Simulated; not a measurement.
InSe: F interstitial

Computed with DFT PBE+D3(BJ), scalar-relativistic, plane waves, PAW. Settings: 420 eV cutoff, 2×2×2 k-mesh, shifted by half a step, Gaussian smearing of 0.01 eV, collinear spin in charge 0 alone.

Host crystal, relaxed:

```
CELL_PARAMETERS angstrom
5.94661 -2.06926 0.01756
5.94661 2.06926 0.01756
-1.60811 0.00000 4.19917
ATOMIC_POSITIONS crystal
In 0.88486 0.88486 0.01934
In 0.11514 0.11514 0.98066
Se 0.65294 0.65294 0.63354
Se 0.34706 0.34706 0.36646
```

Supercell of 36 atoms, rows in host cell vectors: -2 1 1; -1 2 -1; 1 -2 -2. Atoms relax at the host's cell, keeping the symmetry that the supercell leaves at the site. The cell is small, so energies carry finite-size errors of tenths of an eV. The host's Kohn–Sham gap is 0.52 eV.

Starting moments were lost in some runs.

Defect: F interstitial, charge -1.

Command:

```bash
dft run input.yaml --threads 4 --pin off --max-ram 10240MiB --backend cpu --events-out ev --progress --plain --runs-dir out
```

The input:

```yaml
crystal:
  lattice:
    - [-7.5547291031, 6.2077916238, 4.181604138]
    - [7.5547291031, 6.2077916238, -4.181604138]
    - [-2.7303854996, -6.2077916238, -8.4158940354]
  atoms:
    - { symbol: In, position: [0.7848096984, 0.9552444273, 0.4030048675] }
    - { symbol: In, position: [0.7844424074, 0.6277966477, 0.077903966] }
    - { symbol: In, position: [0.7745729198, 0.276926301, 0.7285547] }
    - { symbol: In, position: [0.451628399, 0.9539817802, 0.7285547] }
    - { symbol: In, position: [0.4477604403, 0.6181951691, 0.4030048675] }
    - { symbol: In, position: [0.4501073184, 0.2934615586, 0.077903966] }
    - { symbol: In, position: [0.1132797211, 0.9443949211, 0.0576746422] }
    - { symbol: In, position: [0.1149104969, 0.6199150555, 0.7348255523] }
    - { symbol: In, position: [0.1127112521, 0.2926939114, 0.4054051634] }
    - { symbol: In, position: [0.548371601, 0.3793515531, 0.6047786334] }
    - { symbol: In, position: [0.5498926816, 0.0398717747, 0.2554293673] }
    - { symbol: In, position: [0.5522395597, 0.7151381642, 0.9303284658] }
    - { symbol: In, position: [0.2151903016, 0.3780889061, 0.9303284658] }
    - { symbol: In, position: [0.2254270802, 0.0564070323, 0.6047786334] }
    - { symbol: In, position: [0.2155575926, 0.7055366857, 0.2554293673] }
    - { symbol: In, position: [0.8867202789, 0.3889384122, 0.2756586911] }
    - { symbol: In, position: [0.8872887479, 0.040639422, 0.9279281699] }
    - { symbol: In, position: [0.8850895031, 0.7134182779, 0.598507781] }
    - { symbol: Se, position: [0.0223409844, 0.682547298, 0.3599932844] }
    - { symbol: Se, position: [0.0068653699, 0.3341979584, 0.0164543253] }
    - { symbol: Se, position: [0.0135592095, 0.0079422729, 0.6883110355] }
    - { symbol: Se, position: [0.6803687626, 0.674751826, 0.6883110355] }
    - { symbol: Se, position: [0.6774459864, 0.3376522999, 0.3599932844] }
    - { symbol: Se, position: [0.6822563669, 0.0095889554, 0.0164543253] }
    - { symbol: Se, position: [0.3457660094, 0.6737360611, 0.0195020705] }
    - { symbol: Se, position: [0.3406781497, 0.3536070612, 0.6942852109] }
    - { symbol: Se, position: [0.341012899, -0.004300316, 0.336712583] }
    - { symbol: Se, position: [0.3196312374, 0.6585815073, 0.6450222978] }
    - { symbol: Se, position: [0.3177436331, 0.3237443779, 0.316879008] }
    - { symbol: Se, position: [0.3225540136, 0.9956810334, 0.973340049] }
    - { symbol: Se, position: [0.9776590156, 0.6507860354, 0.973340049] }
    - { symbol: Se, position: [0.9864407905, 0.3253910604, 0.6450222978] }
    - { symbol: Se, position: [0.9931346301, 0.9991353749, 0.316879008] }
    - { symbol: Se, position: [0.6542339906, 0.6595972723, 0.3138312629] }
    - { symbol: Se, position: [0.658987101, 0.3376336494, 0.9966207503] }
    - { symbol: Se, position: [0.6593218503, 0.9797262721, 0.6390481224] }
    - { symbol: F, position: [0.5, 0.1666666667, 0.6666666667] }
  host:
    lattice:
      - [5.9466145686, -2.0692638746, 0.0175619198]
      - [5.9466145686, 2.0692638746, 0.0175619198]
      - [-1.6081145345, 0.0, 4.1991660578]
    atoms:
      - { symbol: In, position: [0.8848553014, 0.8848553014, 0.019339262] }
      - { symbol: In, position: [0.1151446986, 0.1151446986, 0.980660738] }
      - { symbol: Se, position: [0.6529406066, 0.6529406066, 0.6335435965] }
      - { symbol: Se, position: [0.3470593934, 0.3470593934, 0.3664564035] }
total_charge: -1
basis:
  ecutwfc: 420
  xc_grid: 2
kpoints:
  mp_grid: { grid: [2, 2, 2], shift: [0.5, 0.5, 0.5] }
hamiltonian:
  xc: pbe
  dispersion: d3bj
scf:
  occupations: { method: gaussian, width: 0.01 }
output:
  forces: true
  stress: false
  eigenvalues: true
  charged_corrections:
    defect_position: [0.5, 0.16666667, 0.66666667]
    epsilon:
      - [28.4656, 0.0, -1.7933]
      - [0.0, 23.955, 0.0]
      - [-1.7933, 0.0, 16.1641]
  write_density: true
  write_potential: true
  elf: true
  volumetric_format: npy
relax:
  adjacent_minimum: "off"
  f_tol: 0.025
  max_steps: 45
```

From the output:

```
Warning: RAYON_NUM_THREADS=4 ignored (pool sized by the plan → 4); use --threads N
Crystal: 37 atoms, lattice volume = 931.134 Å³
Basis set: ecut = 420 eV, 18203 PW (Γ), exchange–correlation on 144×144×150 points (8 copies of the dense FFT grid, shifted against one another)
Bands: 318, of which v1, the nominal top of the filled ones, is band 265 counted from 1 (264 counted from 0)
Symmetry: 4 space group operations
Space group: C2/m (ITA 12), of the structure as read, at distance tolerance 9.8e-5 Å
k-points: 4 of 8
relax step   1: F+E_penalty+E_count = -200032.22016127 eV  Δ(F+E_penalty+E_count) = +0.000e0 eV  max|allowed force component| = 3.467e-1 eV/Å  Δτ_max = 0.0000 Å
relax step   2: F+E_penalty+E_count = -200032.07522582 eV  Δ(F+E_penalty+E_count) = +1.449e-1 eV  max|allowed force component| = 1.035e0 eV/Å  Δτ_max = 0.1108 Å
relax step   3: F+E_penalty+E_count = -200032.24285654 eV  Δ(F+E_penalty+E_count) = -2.270e-2 eV  max|allowed force component| = 1.326e-1 eV/Å  Δτ_max = 0.0410 Å
relax step   4: F+E_penalty+E_count = -200032.24554746 eV  Δ(F+E_penalty+E_count) = -2.691e-3 eV  max|allowed force component| = 1.912e-2 eV/Å  Δτ_max = 0.0102 Å
relax step   5: F+E_penalty+E_count = -200032.24554747 eV  Δ(F+E_penalty+E_count) = -9.080e-9 eV  max|allowed force component| = 1.913e-2 eV/Å  Δτ_max = 0.0000 Å
SCF converged after 6 iterations
Free energy (F): -200032.245547 eV
E sigma→0 (E₀):  -200032.245547 eV
Fermi energy:    9.100865 eV
```

The relaxation gained 0.03 eV in 5 steps. The run took 64 s on 4 threads of AMD EPYC 9R45 96-Core Processor (Zen 5) (shared host), peak memory 5.1 GiB.